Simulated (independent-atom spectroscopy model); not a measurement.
Calculated thin-foil intensities (RBEB ionisation, xraylib yields and rates) for an ideal detector. Only a fixed set of main lines is modelled (Kα, Kβ; from Sc Lℓ, Lη, Lα, Lβ1-4,6,15, Lγ1-3; from Gd Mα and Mβ, which are rough), and Siegbahn partners within 80 eV are merged at their weighted mean. Lines under 0.5 % are left out. Conditions: 200 keV beam, spectrum up to 20 keV.

Q: Which composition gives this spectrum?

```tsv
energy (keV)	relative intensity
0.392	84.2
1.792	3.9
1.876	1.4
2.042	100.0
2.124	41.3
2.171	0.63
2.196	6.6
2.219	1.2
2.304	0.51
2.503	0.96
3.954	3.4
4.331	1.1
4.465	87.4
4.827	38.9
4.897	15.4
4.994	0.76
5.157	13.8
5.531	6.3
5.804	3.5
15.691	17.6
15.775	33.7
17.662	8.4
17.969	1.2
```

In this model the signal per atom, relative to the largest, is 0.421 for the peak at 0.392, 1.00 for the peak at 2.042, 0.874 for the peak at 4.465.

A. BaZrN₂
B. Ba₂Zr₂N
C. Ba₄ZrN₄
D. Ba₅Zr₂N₆

A: A. Assignments: 0.392 N Kα1,2, 1.792 Zr Lℓ, 1.876 Zr Lη, 2.042 Zr Lα1,2, 2.124 Zr Lβ1, 2.171 Zr Lβ6, 2.196 Zr Lβ3,4, 2.219 Zr Lβ2,15, 2.304 Zr Lγ1, 2.503 Zr Lγ2,3, 3.954 Ba Lℓ, 4.331 Ba Lη, 4.465 Ba Lα1,2, 4.827 Ba Lβ1, 4.897 Ba Lβ3,4, 4.994 Ba Lβ6, 5.157 Ba Lβ2,15, 5.531 Ba Lγ1, 5.804 Ba Lγ2,3, 15.691 Zr Kα2, 15.775 Zr Kα1, 17.662 Zr Kβ1,3, 17.969 Zr Kβ2. Intensity over signal per atom gives N 84.2/0.421 ≈ 200, Zr 100.0/1.00 ≈ 100, Ba 87.4/0.874 ≈ 100, in the ratio 2 : 1 : 1.
